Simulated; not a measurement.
# GaAs: B on a Ga site

Level of theory: PBE, no spin polarisation, scalar-relativistic; plane waves to 420 eV (PAW set soft_2), k-mesh 3×3×3.

The relaxed host crystal (Kohn–Sham gap 0.16 eV on this mesh):

```xyz
2
Lattice="0.0000 2.8730 2.8730 2.8730 0.0000 2.8730 2.8730 2.8730 0.0000" Properties=species:S:1:pos:R:3 pbc="T T T"
Ga    0.0000    0.0000    0.0000
As    1.4365    1.4365    1.4365
```

Supercell of 32 atoms, rows of the matrix [[1,1,-3],[1,1,1],[1,-3,1]] times the cell vectors; B on a Ga site at (0.000, 0.000, 0.000) in fractions of the cell above. Atoms are relaxed at the host's cell.

Distances from the B atom (Å), by shell of the perfect crystal:

```
shell  perfect crystal  relaxed, charge 0
 4 As             2.49               2.19
```

```tsv
charge	gap of the cell on the mesh (eV)
0	0.05
```

Formation energy of the neutral defect: 1.65 eV, taking atoms from and to the elements' standard states (no corrections for gases), so it belongs to those chemical potentials alone.

Relaxed cell at charge 0:

```
GaAs B_Ga charge 0
1.0
    -5.7460   -5.7460    5.7460
     5.7460    5.7460    5.7460
    -5.7460    5.7460   -5.7460
B Ga As
1 15 16
Direct
  0.2500 0.5000 0.2500
  0.4932 0.5000 0.0033
  0.2500 0.7432 0.0033
  0.7500 0.5000 0.7500
  0.4967 0.7467 0.7399
  0.2500 0.0000 0.7500
  0.0033 0.5000 0.4932
  0.7399 0.7467 0.4967
  0.4967 0.9899 0.4967
  0.2500 0.2533 0.4932
  0.0033 0.7432 0.2500
  0.7500 0.0000 0.2500
  0.4932 0.2533 0.2500
  0.0068 0.0101 0.0068
  0.7601 0.2568 0.0068
  0.0068 0.2568 0.7601
  0.0300 0.2800 0.0300
  0.2500 0.2516 0.7464
  0.0016 0.5000 0.7464
  0.4984 0.2448 0.4984
  0.2500 0.5000 0.4700
  0.9948 0.7484 0.4984
  0.7464 0.2516 0.2500
  0.4700 0.5000 0.2500
  0.2500 0.7200 0.2500
  0.0016 0.9964 0.2500
  0.7464 0.5000 0.0016
  0.4984 0.7484 0.9948
  0.2500 0.9964 0.0016
  0.7536 0.7552 0.7536
  0.5052 0.0036 0.7536
  0.7536 0.0036 0.5052
```

Caveats: small supercell, so energies and levels can be off by tenths of an eV; the atoms kept the symmetry of the start, so a distorted state could lie lower.

Boron draws its four As neighbours inward from 2.49 to 2.19 Å, as expected for a much smaller group-13 atom in the Ga position. The B–As contacts nevertheless remain longer than in boron arsenide, because the surrounding Ga–As network resists further contraction. The bonds are therefore stretched, and the misfit strain is shared with the host. This strain, together with the strong bonding lost when boron leaves its elemental solid, probably accounts for most of the 1.65 eV formation energy, in keeping with boron's known low solubility in GaAs.

Boron brings the same number of valence electrons as Ga, so simple substitution should neither dope the crystal nor leave a dangling bond. The host gap of 0.16 eV is far below the experimental one, mainly through the semilocal functional and, to a lesser degree, the slightly expanded lattice. The drop to 0.05 eV with boron present is thus no evidence of a defect level; it may reflect strained host bonds and the high boron concentration. Whether boron prefers this site to the As site, where it would act as an acceptor, remains open.

Wall time of the runs, where recorded: PBE cell relaxation (2 atoms), 2 s; PBE single point (32 atoms), 22 s; PBE relaxation (32 atoms), 1.7 min. They ran on 8 threads of Arm Neoverse V1. Launch command: `dft run input.yaml --threads 8 --pin off --max-ram 16384MiB --backend cpu --events-out ev --progress --plain --runs-dir out`. Each time covers all that its run computed. The machines were shared with other jobs. The program was a development build.
